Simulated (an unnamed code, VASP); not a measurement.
One calculation of MgZnO2, two programs

```xyz
4
Lattice="1.5218 0.8786 4.9465 -1.5218 0.8786 4.9465 0.0000 -1.7572 4.9465" Properties=species:S:1:pos:R:3 pbc="T T T"
Mg    0.0000    0.0000    0.0000
Zn    0.0000    0.0000    7.4197
O     0.0000    0.0000    3.7531
O     0.0000    0.0000   11.0863
```

The cell comes from a database or a generator and needn't be the stable form of this composition.

Alike in both runs: task single point; functional PBE; k mesh 9 × 9 × 9; occupations gaussian, width 0.1 eV; no spin polarisation.

|  | VASP | unnamed code |
| --- | --- | --- |
| version | VASP 6.6.1 | unnamed code |
| potentials or method | VASP PAW PBE potentials, release 64 (Mg, Zn, O) | scalar-relativistic, plane waves, PAW |
| plane-wave cutoff (eV) | 520 | 420 |
| valence electrons in the cell | 26 | 34 |

The unnamed code gave:

- gap on the k mesh at the Fermi level (eV): 2.40
- least direct gap on the mesh (eV): 2.72
- pressure (GPa): -0.6
- largest component of the traceless stress (GPa): 0.19
- rms of the force components (eV/Å): 0.033

Task: What did VASP give for the same quantities?

Result: gap on the k mesh at the Fermi level (eV): 2.38; least direct gap on the mesh (eV): 2.69; pressure (GPa): -0.5; largest component of the traceless stress (GPa): 0.17; rms of the force components (eV/Å): 0.005.

Atom by atom the forces differ by 0.028 eV/Å (rms over components). The two sets of potentials don't hold the same shells in valence.

Caveats: an odd mesh through Γ misses points on the zone boundary, where band edges often lie. PBE gaps usually lie below the measured ones, often by a third to a half.
